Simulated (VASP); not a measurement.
# HfSi₂: molecular dynamics with a thermostat

HfSi₂, Cmcm (no. 63), 12 atoms in the cell. PBE, molecular dynamics; PAW potentials Hf, Si (PBE set).

Ensemble: Nose-Hoover; Target temperature (K): 1000.

## Input

INCAR:
```
GGA      = PE             # functional
PREC     = Normal         # precision mode
ENCUT    = 250            # plane-wave cutoff, eV
EDIFF    = 1E-6           # SCF threshold, eV
NELMIN   = 4            
NELM     = 60             # most SCF steps
ALGO     = Fast           # electronic algorithm
LREAL    = Auto         
LASPH    = T              # aspherical terms in the spheres
ISMEAR   = -1             # smearing method
SIGMA    = 0.05           # smearing width, eV
ISYM     = 0            
LWAVE    = F              # write WAVECAR
LCHARG   = F              # write CHGCAR
IBRION   = 0              # ionic algorithm
NSW      = 60             # ionic steps
POTIM    = 2.0            # step
TEBEG    = 1000         
ISIF     = 2              # what is computed and relaxed
RANDOM_SEED= 459650 0 0   
MDALGO   = 2            
SMASS    = 0            
KPAR     = 2             
```

KPOINTS:
```
k-points
0
Gamma
  3 1 3
```

POSCAR:
```
HfSi2
1.0
    3.6720000000      0.0000000000      0.0000000000
    0.0000000000     14.5700000000      0.0000000000
    0.0000000000      0.0000000000      3.6410000000
Hf Si
4 8
Direct
    0.5000000000      0.3940000000      0.7500000000
    0.0000000000      0.1060000000      0.2500000000
    0.0000000000      0.8940000000      0.7500000000
    0.5000000000      0.6060000000      0.2500000000
    0.0000000000      0.2500000000      0.7500000000
    0.5000000000      0.2500000000      0.2500000000
    0.5000000000      0.0590000000      0.7500000000
    0.0000000000      0.4410000000      0.2500000000
    0.5000000000      0.7500000000      0.7500000000
    0.0000000000      0.7500000000      0.2500000000
    0.0000000000      0.5590000000      0.7500000000
    0.5000000000      0.9410000000      0.2500000000
```

Commands:
```
cat potpaw_PBE.64/Hf/POTCAR potpaw_PBE.64/Si/POTCAR > POTCAR
mpirun -np 2 vasp_std > vasp.out
```

## Result

- Mean temperature (K): 1007
- Rise of the mean potential energy above the start (meV/atom): 132.9
- Electronic steps per ionic step after the first: 4.7

Course of the run:

| Time (fs) | Temperature (K) | Potential energy less the first (meV/atom) |
|---|---|---|
| 2 | 1002 | 0.0 |
| 12 | 891 | 13.3 |
| 20 | 694 | 41.3 |
| 30 | 554 | 74.3 |
| 38 | 658 | 88.4 |
| 48 | 1118 | 99.0 |
| 56 | 1493 | 127.8 |
| 66 | 1352 | 203.4 |
| 74 | 1137 | 243.8 |
| 84 | 1399 | 215.3 |
| 92 | 1498 | 177.4 |
| 102 | 958 | 179.5 |
| 110 | 599 | 191.2 |
| 120 | 626 | 173.3 |

REPORT:
```
MDALGO =   2
               SCALING =       0
                 CNEXP =     9.000   14.000
           RANDOM_SEED =            459650                0                0

   original number of atomic DOF:         33
   number of independent constraints:      0
   number of active DOF:                  33

========================================
         MD step No.       1
========================================

  Atomic velocities initialized by STEP_tb

  >Energies
                    E_tot             E_pot             E_kin               EPS                ES
   e_b>   -0.88197286E+02   -0.89621728E+02    0.14244420E+01    0.00000000E+00    0.00000000E+00

  >Temperature
               T_sim     T_inst
   tmprt>   1000.000   1001.810

  >Thermostat:
           s(n+1) sdot(n+1)      s(n)   sdot(n)        Qs
   s_b>   0.00002   0.00005   0.00000   0.00000   0.65977

           RANDOM_SEED =            459650               72                0

[... steps left out ...]

========================================
         MD step No.      60
========================================

  >Energies
                    E_tot             E_pot             E_kin               EPS                ES
   e_b>   -0.88200549E+02   -0.87542662E+02    0.88986951E+00    0.90471434E-02   -0.15568037E+01

  >Temperature
               T_sim     T_inst
   tmprt>   1000.000    625.845

  >Thermostat:
           s(n+1) sdot(n+1)      s(n)   sdot(n)        Qs
   s_b>  -0.54074   0.00456  -0.54745   0.00886   0.65977

           RANDOM_SEED =            459650               72                0
```

OSZICAR:
```
N       E                     dE             d eps       ncg     rms          rms(c)
DAV:   1     0.407916039094E+02    0.40792E+02   -0.11918E+04   310   0.716E+02
DAV:   2    -0.855769157226E+02   -0.12637E+03   -0.11995E+03   414   0.137E+02
DAV:   3    -0.922674659988E+02   -0.66906E+01   -0.63672E+01   397   0.293E+01
DAV:   4    -0.924415549494E+02   -0.17409E+00   -0.17311E+00   428   0.515E+00
DAV:   5    -0.924452697519E+02   -0.37148E-02   -0.37120E-02   412   0.699E-01    0.317E+01
RMM:   6    -0.899799966289E+02    0.24653E+01   -0.47645E+00   316   0.684E+00    0.176E+01
RMM:   7    -0.898757377658E+02    0.10426E+00   -0.80993E+00   327   0.845E+00    0.293E+00
RMM:   8    -0.896262543757E+02    0.24948E+00   -0.19933E+00   310   0.485E+00    0.197E+00
RMM:   9    -0.896197213572E+02    0.65330E-02   -0.15590E-01   312   0.186E+00    0.735E-01
RMM:  10    -0.896232789543E+02   -0.35576E-02   -0.43418E-02   340   0.702E-01    0.477E-01
RMM:  11    -0.896219302819E+02    0.13487E-02   -0.79350E-03   330   0.289E-01    0.232E-01
RMM:  12    -0.896219377554E+02   -0.74735E-05   -0.99630E-03   321   0.293E-01    0.113E-01
[... left out ...]
     58 T=   560. E= -.88200169E+02 F= -.87402770E+02 E0= -.87373570E+02  EK= 0.79640E+00 SP= -.16E+01 SK= 0.42E-01
     59 T=   586. E= -.88200355E+02 F= -.87465713E+02 E0= -.87436878E+02  EK= 0.83254E+00 SP= -.16E+01 SK= 0.22E-01
[... last step whole ...]
       N       E                     dE             d eps       ncg     rms          rms(c)
DAV:   1    -0.875426439575E+02   -0.76932E-01   -0.27861E-03   540   0.849E-01    0.124E-02
RMM:   2    -0.875426557024E+02   -0.11745E-04   -0.22088E-04   310   0.636E-02    0.660E-03
RMM:   3    -0.875426609753E+02   -0.52729E-05   -0.54288E-05   346   0.231E-02    0.670E-03
RMM:   4    -0.875426615213E+02   -0.54601E-06   -0.65802E-06   247   0.918E-03
     60 T=   626. E= -.88200549E+02 F= -.87542662E+02 E0= -.87514254E+02  EK= 0.88987E+00 SP= -.16E+01 SK= 0.90E-02
```

Limits: 120 fs of 12 atoms are too short for converged averages; the cell is only 3.6 Å across, so each atom moves in step with near copies of itself.

VASP 6.6.1 took 315 s on 2 cores (AMD EPYC 7R43 (Zen 3)), a shared host.
